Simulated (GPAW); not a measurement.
Runs of GPAW 26.7.0 on MnPd. The structure is cubic, space group Pm-3m (No. 221). The conventional cell has a = 3.110 Å, b = 3.110 Å, c = 3.110 Å, α = 90.00°, β = 90.00°, γ = 90.00°. Around Pd (site symmetry m-3m) lie 8 Mn at 2.69 Å. Mn (site symmetry m-3m) is surrounded by 8 Pd at 2.69 Å. The cell comes from a database or a generator and needn't be the stable form of this composition.

| level | U | gap on the mesh (eV) | pressure (GPa) | moment (μB) |
| --- | --- | --- | --- | --- |
| LDA+U | Pd d U = 6 eV | none | -11.4 | 4.35 |
| LDA+U | Pd d U = 4 eV | none | -11.6 | 4.35 |
| LDA | - | none | -11.5 | 4.31 |
| LDA+U | Pd d U = 1 eV | none | -11.6 | 4.31 |
| LDA+U | Pd d U = 5 eV | none | -11.5 | 4.35 |
| LDA+U | Pd d U = 8 eV | none | (b) | (a) |
| LDA+U | Pd d U = 3 eV | none | -11.7 | 4.34 |
| LDA+U | Pd d U = 2 eV | none | -11.7 | 4.32 |

Alike in all rows: task single point; potentials or basis the program's PAW data sets (release 1.2.1) made for this functional, pw; spin collinear, ferromagnetic start; cell as given; k mesh 9 × 9 × 9; cutoff (eV) 600; smearing fermi-dirac 0.05 eV.

Q: Fill in the values left out.

A: (a) 4.33; (b) -11.1.

Caveats: the U is typed as a test and isn't derived for this compound (some runs).

A k mesh can miss the band edges, and the runs leave out spin-orbit coupling on Pd.

A gap of «none» marks a metal or a gap under the smearing width.

Wall-clock times with 2 atoms in the input: LDA+U single point (7 runs), 40 to 45 s each; LDA single point, 46 s. They ran on one thread of Arm Neoverse V2. The times give a sense of scale, and aren't a controlled comparison. The hosts were shared, so the times are rough.
